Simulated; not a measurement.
# NaCl: how the settings move a single-point run

Question: which choices in the input matter for NaCl?

Method: reference: DFT, r2SCAN, all-electron LAPW, scalar-relativistic.

## Step 1: The starting structure

Symmetry: Pm-3m, No. 221, cubic system. The conventional cell has a = 2.821 Å, b = 2.821 Å, c = 2.821 Å, α = 90.00°, β = 90.00°, γ = 90.00°. Na (site symmetry m-3m) has 8 Cl at 2.44 Å as nearest neighbours. Around Cl (site symmetry m-3m) lie 8 Na at 2.44 Å.

As a file:

```cif
data_structure
_symmetry_space_group_name_H-M 'Pm-3m'
_symmetry_Int_Tables_number 221
_cell_length_a 2.8213
_cell_length_b 2.8213
_cell_length_c 2.8213
_cell_angle_alpha 90.000
_cell_angle_beta 90.000
_cell_angle_gamma 90.000
_cell_volume 22.46
loop_
_atom_site_label
_atom_site_type_symbol
_atom_site_symmetry_multiplicity
_atom_site_Wyckoff_symbol
_atom_site_fract_x
_atom_site_fract_y
_atom_site_fract_z
_atom_site_occupancy
Na1 Na 1 a 0.00000 0.00000 0.00000 1
Cl1 Cl 1 b 0.50000 0.50000 0.50000 1
```

## Step 2: The reference run

input.yaml reads:

```yaml
crystal:
  lattice:
    - [2.821346613, 0.0, 0.0]
    - [0.0, 2.821346613, 0.0]
    - [0.0, 0.0, 2.821346613]
  atoms:
    - { symbol: Na, position: [0.0, 0.0, 0.0] }
    - { symbol: Cl, position: [0.5, 0.5, 0.5] }
kpoints:
  mp_grid: { grid: [9, 9, 9] }
scf:
  occupations: { method: fermi_dirac, width: 0.03 }
hamiltonian:
  xc: r2scan
  pseudopotentials: { kind: all_electron, lapw: { basis_error: 0.0005 } }
output:
  forces: true
  stress: true
  eigenvalues: true
```

The run is started by

```bash
dft run input.yaml --threads 1 --pin off --max-ram 2048MiB --backend cpu --events-out ev --progress --plain --runs-dir out
```

## Step 3: Changed: mp_grid.grid [6, 6, 6], preconditioner kerker

input.yaml: that of step 2 with these lines changed.

```diff
@@ -9,5 +9,6 @@
 kpoints:
-  mp_grid: { grid: [9, 9, 9] }
+  mp_grid: { grid: [6, 6, 6] }
 scf:
   occupations: { method: fermi_dirac, width: 0.03 }
+  mixing: { preconditioner: kerker }
 hamiltonian:
```

Q: Predict the outcome of this session. Wanted: for each run, ending; energy change; pressure; gap; force.

The runs gave:

| run | ending | energy change | pressure (GPa) | gap (eV) | force (eV/Å) | cycles | time |
| --- | --- | --- | --- | --- | --- | --- | --- |
| reference | converged | 0 | 75.0 | 5.18 | 0.00 | 6 | 8.4 s |
| 1: mp_grid.grid [6, 6, 6], preconditioner kerker | converged | +1.9 meV/atom | 75.1 | 4.81 | 0.00 | 8 | 7.5 s |

Residual by cycle in the longest SCF loop of each run; runs are numbered as in the table. The quantity is the density residual dr2, in eV.

| cycle | reference | run 1 |
| --- | --- | --- |
| 1 | 0.51 | 0.511 |
| 2 | 0.0518 | 0.246 |
| 3 | 0.00254 | 0.0633 |
| 4 | 1.9e-5 | 0.0011 |
| 5 | 1.6e-6 | 1.1e-4 |
| 6 | 5.6e-8 | 3.4e-5 |
| 7 | - | 1.8e-6 |
| 8 | - | 7.6e-8 |

What this shows: Changing the k-point mesh and mixing moves the energy by +1.9 meV/atom, and the gap on the mesh goes from 5.18 to 4.81 eV. Sampling errors of the energy have no fixed sign. Of the settings changed, the mesh is the one that moves energies this far. A gap read on a mesh depends on which points the mesh holds, and a coarse mesh shifts the density too. The structure is not at rest: the sound run finds 75 GPa, so these are no properties of the relaxed crystal. 

The gaps are Kohn-Sham values of a semilocal functional, not quasiparticle or optical gaps. Such gaps usually fall short of the measured ones.

Of two timed runs behind this (inputs of 2 atoms), the shorter needed 7.5 s of wall time and the longer 8.4 s, on one thread of Intel Xeon Platinum 8375C (Ice Lake). The hosts were shared, so the times are rough. The program was a development build.
